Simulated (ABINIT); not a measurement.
Input of an ABINIT 10.8.3 (patched build) run:

Contents of run.abi:

```
# Pseudopotentials
pp_dirpath "./"
pseudos "Mg.GGA_PBE-JTH.xml"

# Structure
acell 3*1.0
rprim
     6.0646980518     0.0000000000     0.0000000000
    -3.0323490259     5.2521825792     0.0000000000
     0.0000000000     0.0000000000     9.8460400271
ntypat 1
znucl 12
natom 2
typat 1 1
xred
     0.6666666667     0.3333333333     0.7500000000
     0.3333333333     0.6666666667     0.2500000000
chkprim 0
chksymtnons 0
tolsym 1.0e-6

# Plane-wave basis
ecut 19.0
pawecutdg 38.0

# k points
kptopt 1
ngkpt 10 10 5
nshiftk 1
shiftk 0.0 0.0 0.0

# Exchange and correlation
ixc 14
vdw_xc 6

# Bands and occupations
nband 14
occopt 3
tsmear 0.05 eV

# SCF cycle
nstep 100
tolvrs 1.0e-9

# Output
iomode 3
prtwf 0
prtden 0
prteig 0
prtebands 0

# Relaxation
ionmov 2
ntime 60
tolmxf 0.0005
optcell 2
dilatmx 1.08
ecutsm 0.5
strtarget 3*-6.797862e-04 3*0.0
```

Potentials or basis: JTH PAW PBE v2.0.

The run is started by

```sh
$ abinit run.abi > log 2>&1
```

(1) Predict the relaxed volume.

(2) What does it give for the space group after relaxing (to 0.05 Å)?

(3) Predict the relaxed cell.

Results:

(1) 16.29 Å³/atom.

(2) P6_3/mmc (No. 194).

(3) a = 2.845 Å, b = 2.845 Å, c = 4.646 Å, α = 90.00°, β = 90.00°, γ = 120.00°.

Caveat: the volume moved by over 15 %; the PAW data sets were made with another functional, which shifts forces and pressure a little; pairwise dispersion overbinds metals, which lowers pressure and volume.

The revPBE+D3 cell relaxation behind this (2 atoms in its input) took 2 min of wall time on one thread of Arm Neoverse V1. The host was shared, so the time is rough.
